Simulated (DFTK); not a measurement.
# Li2S (Fm-3m) in DFTK: reference runs

Aim: a first look at Li2S with PBEsol, on the cell as given and on a disturbed one.

Program: DFTK 0.8.2. These are calculated values, not measurements. Logs are shortened: lines on timing, memory, paths and dates and some standing lists are left out, and cuts for length are marked.

**1. Starting point**

It takes space group Fm-3m (No. 225, cubic). The conventional cell has a = 5.689 Å, b = 5.689 Å, c = 5.689 Å, α = 90.00°, β = 90.00°, γ = 90.00°. S (site symmetry m-3m) has 8 Li at 2.46 Å as nearest neighbours. Li (site symmetry -43m) is surrounded by 4 S at 2.46 Å.

**2. Single point, PBEsol**

run.jl

```julia
using DFTK
using PseudoPotentialData
using Unitful, UnitfulAtomic
using LinearAlgebra, Printf
include("save.jl")
disable_threading()

# lattice vectors are the columns
lattice = austrip(1u"Å") * [           0.0         2.8445         2.8445;
                   2.8445            0.0         2.8445;
                   2.8445         2.8445            0.0]
symbols   = [:S, :Li, :Li]
positions = [[0.0, 0.0, 0.0],
             [0.75, 0.75, 0.75],
             [0.25, 0.25, 0.25]]
pseudopotentials = PseudoFamily("dojo.nc.sr.pbesol.v0_4_1.standard.upf")
elements = Dict(s => ElementPsp(s, pseudopotentials) for s in unique(symbols))
atoms    = [elements[s] for s in symbols]

build_model(lattice, positions; symmetries=true) =
    model_DFT(lattice, atoms, positions;
              functionals=PBEsol(),
              temperature=austrip(0.05u"eV"),
              smearing=Smearing.FermiDirac(),
              symmetries)
Ecut  = 37.0  # hartree
kgrid = [8, 8, 8]
tol   = 1e-6
to_GPa = ustrip(uconvert(u"GPa", 1u"hartree/bohr^3"))

model = build_model(lattice, positions)
basis = PlaneWaveBasis(model; Ecut, kgrid)
display(basis)
scfres = self_consistent_field(basis;
                               tol,
                               nbandsalg=AdaptiveBands(model; n_bands_converge=11))
display(scfres.energies)
@printf "Fermi level: %.6f eV\n" ustrip(auconvert(u"eV", something(scfres.εF, NaN)))
forces = compute_forces_cart(scfres)
println("Forces (eV/Å)")
for (s, f) in zip(symbols, forces)
    @printf "%-3s %12.6f %12.6f %12.6f\n" s ustrip.(auconvert.(u"eV/Å", f))...
end
stress = compute_stresses_cart(scfres)
println("Stress (GPa)")
display(round.(stress * to_GPa; digits=4))
println("Levels at the first k-point (eV): ", round.(ustrip.(auconvert.(u"eV", scfres.eigenvalues[1][1:scfres.n_bands_converge])); digits=4))
save_scf!(scfres; forces, stress)
```

Potentials or basis: dojo.nc.sr.pbesol.v0_4_1.standard.upf (PBEsol).

Started as:

```sh
> julia --threads=1 run.jl  # save.jl only writes the numbers to a file and isn't shown; printed stress counts tension as positive; times include loading and compiling
```

Standard output:

```text
PlaneWaveBasis discretization:

    Ecut                 : 37.0 Ha
    fft_size             : (45, 45, 45), 91125 total points
    kgrid                : MonkhorstPack([8, 8, 8])
    num.   red. kpoints  : 512
    num. irred. kpoints  : 29

    Discretized Model(gga_x_pbe_sol+gga_c_pbe_sol, 3D):
        lattice (in Bohr)    : [0         , 5.37533   , 5.37533   ]
                               [5.37533   , 0         , 5.37533   ]
                               [5.37533   , 5.37533   , 0         ]
        unit cell volume     : 310.63 Bohr³

        atoms                : Li₂S
        pseudopot. family    : PseudoFamily("dojo.nc.sr.pbesol.v0_4_1.standard.upf")

        num. electrons       : 12
        spin polarization    : none
        temperature          : 0.0018375 Ha
        smearing             : DFTK.Smearing.FermiDirac()

        terms                : Kinetic()
                               AtomicLocal()
                               AtomicNonlocal()
                               Ewald(nothing)
                               PspCorrection()
                               Hartree()
                               Xc(gga_x_pbe_sol, gga_c_pbe_sol)
                               Entropy()
n     Energy            log10(ΔE)   log10(Δρ)   Diag   Δtime
---   ---------------   ---------   ---------   ----   ------
  1   -25.46833095075                   -1.05    4.9    5.27s
  2   -25.47484253312       -2.19       -1.77    1.2    2.90s
  3   -25.47496446957       -3.91       -2.14    3.0    3.53s
  4   -25.47497528474       -4.97       -3.04    2.0    2.48s
  5   -25.47497649111       -5.92       -3.69    2.6    3.57s
  6   -25.47497649942       -8.08       -4.81    2.3    3.79s
  7   -25.47497650005       -9.20       -5.32    3.7    4.97s
  8   -25.47497650006      -11.13       -6.15    2.4    3.42s
Energy breakdown (in Ha):
    Kinetic             14.3074760
    AtomicLocal         -15.9736225
    AtomicNonlocal      -7.4964477
    Ewald               -15.1124386
    PspCorrection       0.5383592
    Hartree             4.7517951
    Xc                  -6.4900979
    Entropy             -0.0000000

    total               -25.474976500058
Fermi level: 2.648616 eV
Forces (eV/Å)
S      -0.000000     0.000000     0.000000
Li     -0.000000     0.000000     0.000000
Li      0.000000    -0.000000    -0.000000
Stress (GPa)
3×3 StaticArraysCore.SMatrix{3, 3, Float64, 9} with indices SOneTo(3)×SOneTo(3):
 0.7541  0.0     0.0
 0.0     0.7541  0.0
 0.0     0.0     0.7541
Levels at the first k-point (eV): [-42.4695, -42.4232, -9.9912, 1.0381, 1.0381, 1.0381, 5.1593, 7.1803, 7.1803, 7.1803, 12.1006]
```

Wall time 74 s (1 thread of Intel Xeon 6975P-C (Granite Rapids), shared host); peak memory 1.7 GiB.

Results:

* Free energy: -693.2094 eV
* Pressure: -0.8 GPa
* Band gap on the k mesh: 3.22 eV, indirect (least direct gap 4.12 eV)

Levels at points of the mesh, in eV from the valence-band top:
```tsv
k point	band 2	band 3	band 4	band 5	band 6	band 7	band 8	band 9	band 10	band 11
(0.00, 0.00, 0.00)	-43.46	-11.03	0.00	0.00	0.00	4.12	6.14	6.14	6.14	11.06
(-0.50, 0.00, 0.00)	-43.48	-10.59	-2.94	-0.52	-0.52	6.01	6.47	6.47	8.26	12.74
(-0.50, -0.50, 0.00)	-43.48	-10.46	-2.20	-1.45	-1.45	3.22	7.01	11.01	11.01	12.03
```

A k mesh can miss the band edges.

**3. Single point, PBEsol (atoms moved at random, drawn with an rms of 0.05 Å)**

Edit run.jl of step 2 so:

```diff
@@ -12,5 +12,5 @@
 symbols   = [:S, :Li, :Li]
-positions = [[0.0, 0.0, 0.0],
-             [0.75, 0.75, 0.75],
-             [0.25, 0.25, 0.25]]
+positions = [[0.000306, -0.00402, 0.015719],
+             [0.737352, 0.74867, 0.749246],
+             [0.248476, 0.258259, 0.244794]]
 pseudopotentials = PseudoFamily("dojo.nc.sr.pbesol.v0_4_1.standard.upf")
```

Potentials or basis: dojo.nc.sr.pbesol.v0_4_1.standard.upf (PBEsol).

Started as:

```sh
> julia --threads=1 run.jl  # save.jl only writes the numbers to a file and isn't shown; printed stress counts tension as positive; times include loading and compiling
```

Standard output:

```text
PlaneWaveBasis discretization:

    Ecut                 : 37.0 Ha
    fft_size             : (45, 45, 45), 91125 total points
    kgrid                : MonkhorstPack([8, 8, 8])
    num.   red. kpoints  : 512
    num. irred. kpoints  : 512

    Discretized Model(gga_x_pbe_sol+gga_c_pbe_sol, 3D):
        lattice (in Bohr)    : [0         , 5.37533   , 5.37533   ]
                               [5.37533   , 0         , 5.37533   ]
                               [5.37533   , 5.37533   , 0         ]
        unit cell volume     : 310.63 Bohr³

        atoms                : Li₂S
        pseudopot. family    : PseudoFamily("dojo.nc.sr.pbesol.v0_4_1.standard.upf")

        num. electrons       : 12
        spin polarization    : none
        temperature          : 0.0018375 Ha
        smearing             : DFTK.Smearing.FermiDirac()

        terms                : Kinetic()
                               AtomicLocal()
                               AtomicNonlocal()
                               Ewald(nothing)
                               PspCorrection()
                               Hartree()
                               Xc(gga_x_pbe_sol, gga_c_pbe_sol)
                               Entropy()
n     Energy            log10(ΔE)   log10(Δρ)   Diag   Δtime
---   ---------------   ---------   ---------   ----   ------
  1   -25.46760185416                   -1.04    4.3    57.3s
  2   -25.47427675457       -2.18       -1.77    1.3    33.5s
  3   -25.47441102273       -3.87       -2.14    3.1    50.9s
  4   -25.47442283497       -4.93       -3.06    2.0    39.4s
  5   -25.47442417245       -5.87       -3.63    2.8    51.2s
  6   -25.47442418747       -7.82       -4.55    2.1    41.3s
  7   -25.47442418888       -8.85       -5.22    3.2    52.9s
  8   -25.47442418891      -10.61       -5.75    2.4    44.0s
  9   -25.47442418891      -11.66       -6.89    2.7    47.8s
Energy breakdown (in Ha):
    Kinetic             14.3101261
    AtomicLocal         -15.9882964
    AtomicNonlocal      -7.4966255
    Ewald               -15.1054279
    PspCorrection       0.5383592
    Hartree             4.7581952
    Xc                  -6.4907550
    Entropy             -0.0000000

    total               -25.474424188908
Fermi level: 2.668537 eV
Forces (eV/Å)
S      -0.093600    -0.267554     0.011601
Li      0.071865     0.166777     0.085945
Li      0.021735     0.100770    -0.097551
Stress (GPa)
3×3 StaticArraysCore.SMatrix{3, 3, Float64, 9} with indices SOneTo(3)×SOneTo(3):
 0.601   0.1332  0.0773
 0.1332  0.6783  0.0596
 0.0773  0.0596  0.5514
Levels at the first k-point (eV): [-42.4698, -42.4231, -9.9913, 0.9889, 1.021, 1.0841, 5.1541, 7.1678, 7.1938, 7.2269, 12.0598]
```

Run time: 14 min. Hardware: 1 thread of Intel Xeon 6975P-C (Granite Rapids), shared host; peak memory 6.4 GiB.

What came out:

```yaml
Free_energy: -693.1944 eV
Pressure: -0.6 GPa
Largest_force: 0.284 eV/Å
Band_gap_on_the_k_mesh: 3.17 eV, indirect (least direct gap 4.07 eV)
```

Forces in eV/Å, atoms in the order of the input:
```
S   -0.094 -0.268  0.012
Li   0.072  0.167  0.086
Li   0.022  0.101 -0.098
```

Stress tensor (GPa, compression positive):
```
-0.60 -0.13 -0.08
-0.13 -0.68 -0.06
-0.08 -0.06 -0.55
```

A k mesh can miss the band edges.
